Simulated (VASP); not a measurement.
The system is NbRh.

```
Rh Nb
1.0
     2.84200    0.00000    0.00000
     0.00000    2.84200    0.00000
     0.00000    0.00000    3.80900
Rh Nb
1 1
Direct
  0.50000 0.50000 0.50000
  0.00000 0.00000 0.00000
```

* Program: VASP 6.6.1
* Task: relaxation of cell and atoms
* Functional: rev-vdW-DF2
* Potentials or basis: VASP PAW PBE potentials, release 64 (Rh_pv, Nb_sv)
* Cutoff: 600 eV
* k mesh: 9 × 9 × 7
* Occupations: fermi-dirac, width 0.05 eV
* Spin: no spin polarisation

At the start: pressure 3.1 GPa; volume 15.38 Å³/atom.

Question: How do energy, volume and symmetry change on relaxing?

Answer: Over 4 steps the energy falls by 3.6 meV/atom and the volume is 15.57 Å³/atom (+1.2 %); space group P4/mmm (No. 123, to 0.05 Å).

The path:
```csv
step,energy change (eV),largest force (eV/Å),pressure (GPa),volume (Å³)
1,0.0000,0.0000,3.10,30.77
2,0.0137,0.0000,-6.69,32.11
3,-0.0058,0.0000,-0.57,31.23
4,-0.0072,0.0000,-0.04,31.14
```

Final structure:
```xyz
2
Lattice="2.8383 0.0000 0.0000 0.0000 2.8383 0.0000 0.0000 0.0000 3.8654" Properties=species:S:1:pos:R:3 pbc="T T T"
Rh    1.4192    1.4192    1.9327
Nb    2.8383    0.0000    3.8654
```

Caveat: the PAW data sets were made with another functional, which shifts forces and pressure a little.

Timing: the rev-vdW-DF2 cell relaxation behind this (2 atoms in its input) took 1.7 min of wall time on one MPI rank of Intel Xeon 6975P-C (Granite Rapids). The command was `mpirun -np 1 vasp_std > vasp.out`. The host was shared with other jobs, which can slow a run.
